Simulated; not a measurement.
# Gradients around a point defect in TaF5 with an F vacancy

Defect: an F vacancy, cell charge +1, 47 atoms; a supercell of TaF5 (space group C2/m) built from a structure deposited in the COD, with the ions relaxed around the defect (PBE).

Space group Cm (No. 8); a = 12.9689, b = 14.3678, c = 9.5462 Å, β = 129.84°.

```
site  Wyckoff  site symmetry       x       y       z
 Ta1       2a              m  0.0846  0.0000  0.8692
 Ta2       2a              m  0.6188  0.0000  0.3551
 Ta3       2a              m  0.3838  0.0000  0.6443
 Ta4       2a              m  0.8798  0.0000  0.1405
 Ta5       4b              1  0.7487  0.2049  0.7486
 Ta6       4b              1  0.2586  0.2102  0.2654
  F9       2a              m  0.8007  0.0000  0.4537
 F10       2a              m  0.2013  0.0000  0.5351
 F11       2a              m  0.7016  0.0000  0.0486
 F12       2a              m  0.4530  0.0000  0.3043
 F13       2a              m  0.9168  0.0000  0.7959
 F14       2a              m  0.0267  0.0000  0.1428
 F15       2a              m  0.5345  0.0000  0.6587
 F16       4b              1  0.6898  0.2887  0.5640
 F17       4b              1  0.6885  0.7869  0.0676
 F18       4b              1  0.3168  0.7915  0.9314
 F19       4b              1  0.3226  0.2983  0.4426
 F24       4b              1  0.1903  0.0889  0.0701
 F25       4b              1  0.6811  0.0962  0.5590
 F26       4b              1  0.3166  0.0998  0.4383
 F27       4b              1  0.8050  0.0974  0.9307
 F32       4b              1  0.5896  0.5896  0.7361
 F33       4b              1  0.5718  0.0966  0.1962
 F34       4b              1  0.4329  0.0959  0.8043
 F35       4b              1  0.4363  0.5967  0.3020
 F40       4b              1  0.4149  0.6805  0.8046
 F41       4b              1  0.4138  0.1852  0.2975
 F42       4b              1  0.5810  0.1920  0.6898
 F43       4b              1  0.5894  0.6858  0.1947
```

One atom of each set is listed; the run and its k-mesh use a cell of 47 atoms with edges of 9.68, 9.68, 9.55 Å.

The vacancy sits at fractional position (0.3030, 0.0000, 0.9658).

Computed with an electronic-structure code: DFT, PBE, plane waves and PAW, scalar-relativistic, 420 eV cutoff, Γ-centred 3×3×3 k-points, Fermi–Dirac smearing 0.01 eV, cell charge +1.

V_zz is the principal component of the electric field gradient with the largest magnitude, η = (V_xx − V_yy)/V_zz and C_Q = eQV_zz/h.

Moments used: Q(181Ta) = 3170 mb. A dash for C_Q marks nuclei without such a moment.

The last gradient column comes from a run on the pure host: its own cell of 24 atoms at the same lattice, PBE, 3×3×5 k-points, ions relaxed with PBE. Small differences can come from the two k-meshes.

Problem. What gradients do the nuclei at and around the defect feel?

Solution. The run is not spin-polarised.

```json
{"site": "Ta1", "atoms alike": "1", "distance (Å)": "2.35", "to the next image (Å)": "8.07", "V_zz (10²¹ V/m²)": "25.5", "η": "0.12", "C_Q (MHz)": "1954", "V_zz (η) in the pure host": "-33.5 (0.28)"}
{"site": "F12", "atoms alike": "1", "distance (Å)": "2.48", "to the next image (Å)": "7.71", "V_zz (10²¹ V/m²)": "3.60", "η": "0.24", "C_Q (MHz)": "–", "V_zz (η) in the pure host": "4.33 (0.20)"}
{"site": "F32", "atoms alike": "2", "distance (Å)": "2.52", "to the next image (Å)": "7.98", "V_zz (10²¹ V/m²)": "5.83", "η": "0.38", "C_Q (MHz)": "–", "V_zz (η) in the pure host": "4.16 (0.44)"}
{"site": "F24", "atoms alike": "2", "distance (Å)": "2.57", "to the next image (Å)": "7.40", "V_zz (10²¹ V/m²)": "11.76", "η": "0.12", "C_Q (MHz)": "–", "V_zz (η) in the pure host": "11.54 (0.28)"}
{"site": "F33", "atoms alike": "2", "distance (Å)": "3.02", "to the next image (Å)": "7.47", "V_zz (10²¹ V/m²)": "4.11", "η": "0.50", "C_Q (MHz)": "–", "V_zz (η) in the pure host": "4.16 (0.44)"}
{"site": "F18", "atoms alike": "2", "distance (Å)": "3.03", "to the next image (Å)": "7.40", "V_zz (10²¹ V/m²)": "4.23", "η": "0.39", "C_Q (MHz)": "–", "V_zz (η) in the pure host": "4.20 (0.44)"}
{"site": "F34", "atoms alike": "2", "distance (Å)": "3.23", "to the next image (Å)": "7.05", "V_zz (10²¹ V/m²)": "4.10", "η": "0.37", "C_Q (MHz)": "–", "V_zz (η) in the pure host": "4.16 (0.44)"}
{"site": "Ta2", "atoms alike": "1", "distance (Å)": "3.33", "to the next image (Å)": "6.82", "V_zz (10²¹ V/m²)": "-31.4", "η": "0.29", "C_Q (MHz)": "-2404", "V_zz (η) in the pure host": "-33.5 (0.28)"}
{"site": "F10", "atoms alike": "1", "distance (Å)": "3.42", "to the next image (Å)": "6.36", "V_zz (10²¹ V/m²)": "4.60", "η": "0.10", "C_Q (MHz)": "–", "V_zz (η) in the pure host": "4.20 (0.10)"}
{"site": "Ta6", "atoms alike": "2", "distance (Å)": "4.44", "to the next image (Å)": "6.23", "V_zz (10²¹ V/m²)": "-38.4", "η": "0.75", "C_Q (MHz)": "-2943", "V_zz (η) in the pure host": "-34.3 (0.20)"}
{"site": "F27", "atoms alike": "2", "distance (Å)": "5.80", "to the next image (Å)": "6.40", "V_zz (10²¹ V/m²)": "11.49", "η": "0.29", "C_Q (MHz)": "–", "V_zz (η) in the pure host": "11.54 (0.28)"}
{"site": "Ta4", "atoms alike": "1", "distance (Å)": "6.07", "to the next image (Å)": "6.54", "V_zz (10²¹ V/m²)": "-29.4", "η": "0.31", "C_Q (MHz)": "-2255", "V_zz (η) in the pure host": "-33.5 (0.28)"}
```

The nearest sites are listed, then the nearest (where missing) and the farthest of each element, and those where the tensor moves most: 12 of 29 sites, with |V_zz| up to 34.8 on the others.

Against the pure host, among the host's own atoms, the gradient tensor moves most on Ta1 at 2.35 Å, by 57.3 along its most changed direction (V_zz from -33.5 to 25.5); on Ta4, the farthest listed (6.07 Å), it moves by 5.28. On Ta1 the defect's part outweighs the host's, and V_zz turns sign along the same axis.

The defect repeats with the cell of 47 atoms, so it feels its images. F27 and Ta4 lie about as near to a second image as to the first, so V_zz and η there (zeros too) aren't those beside a lone defect. A uniform background compensates the cell's charge. Without spin–orbit coupling the gradients at and beside Ta can be off by some per cent, at some sites by more. With these PAW files V_zz is typically within 2 to 3 % of all-electron values, but misses above 10 % occur on Ta.

The relaxation (8 steps) took 8.8 min of wall time (35 min of CPU time) and 4 GiB at its peak, on 4 threads of Arm Neoverse V1 (aarch64; 8 cores open to the job, memory cap 8.0 GiB, no GPU), a shared host with a load of 0.4 a core.
